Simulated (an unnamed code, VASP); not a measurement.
**One calculation of NiO2, two programs**

The input INCAR:

```
PREC = Accurate
ENCUT = 520
EDIFF = 1E-7
ISMEAR = 0
SIGMA = 0.02
LREAL = False
LASPH = True
NELM = 100
ALGO = Fast
ISIF = 2
LWAVE = False
LCHARG = False
GGA = PE
NBANDS = 18
```

File KPOINTS:

```
regular mesh
0
Gamma
  12 12 6
```

Contents of POSCAR:

```
NiO2
1.0
    2.4377000000     -1.4070500000      0.0000000000
    2.4377000000      1.4070500000      0.0000000000
   -1.6073200000      0.0000000000      4.5253100000
Ni O
1 2
Direct
    0.0000000000      0.0000000000      0.0000000000
    0.7380000000      0.7380000000      0.2310000000
    0.2620000000      0.2620000000      0.7690000000
```

Input for the unnamed code:

```yaml
crystal:
  lattice:
    - [2.4377, -1.40705, 0.0]
    - [2.4377, 1.40705, 0.0]
    - [-1.60732, 0.0, 4.52531]
  atoms:
    - { symbol: Ni, position: [0.0, 0.0, 0.0] }
    - { symbol: O, position: [0.738, 0.738, 0.231] }
    - { symbol: O, position: [0.262, 0.262, 0.769] }
basis:
  ecutwfc: 420
kpoints:
  mp_grid: { grid: [12, 12, 6] }
hamiltonian:
  xc: pbe
scf:
  occupations: { method: gaussian, width: 0.02 }
output:
  forces: true
  stress: true
  eigenvalues: true
  populations: true
  write_density: true
  write_potential: true
  elf: true
  volumetric_format: npy
```

Alike in both runs: task single point; functional PBE; k mesh 12 × 12 × 6; occupations gaussian, width 0.02 eV; no spin polarisation.

```csv
,VASP,unnamed code
version,VASP 6.6.1,unnamed code
potentials or method,"VASP PAW PBE potentials, release 64 (Ni, O)","scalar-relativistic, plane waves, PAW"
plane-wave cutoff (eV),520,420
valence electrons in the cell,22,30
```

VASP gave:

- gap on the k mesh at the Fermi level (eV): 0.72
- least direct gap on the mesh (eV): 0.83
- pressure (GPa): -9.5
- largest component of the traceless stress (GPa): 4.95
- rms of the force components (eV/Å): 0.795

Problem. Estimate the unnamed code's values.

Solution. gap on the k mesh at the Fermi level (eV): 0.75; least direct gap on the mesh (eV): 0.85; pressure (GPa): -10.0; largest component of the traceless stress (GPa): 4.85; rms of the force components (eV/Å): 0.833.

Atom by atom the forces differ by 0.038 eV/Å (rms over components). The two sets of potentials don't hold the same shells in valence.

Caveats: forces of over 1 eV/Å show positions far from the minimum, so gaps and moduli don't describe the material at rest. A k mesh can miss the band edges. Expect the measured gap to be larger: semilocal functionals such as PBE lack the derivative discontinuity.

Run times:

|  | unnamed code | VASP |
| --- | --- | --- |
| wall time | 12 s | not given |
| run on | 1 thread | 1 core |
| processor | Arm Neoverse V1 | Intel Xeon Platinum 8488C (Sapphire Rapids) |
| launch command | `dft run input.yaml --threads 1 --pin off --max-ram 2560MiB --backend cpu --events-out ev --progress --plain --runs-dir out` | `mpirun -np 1 vasp_std > vasp.out` |

Each run was timed once on a host shared with other jobs, which can slow it. A run may also have computed things that aren't shown. The unnamed code was a development build.
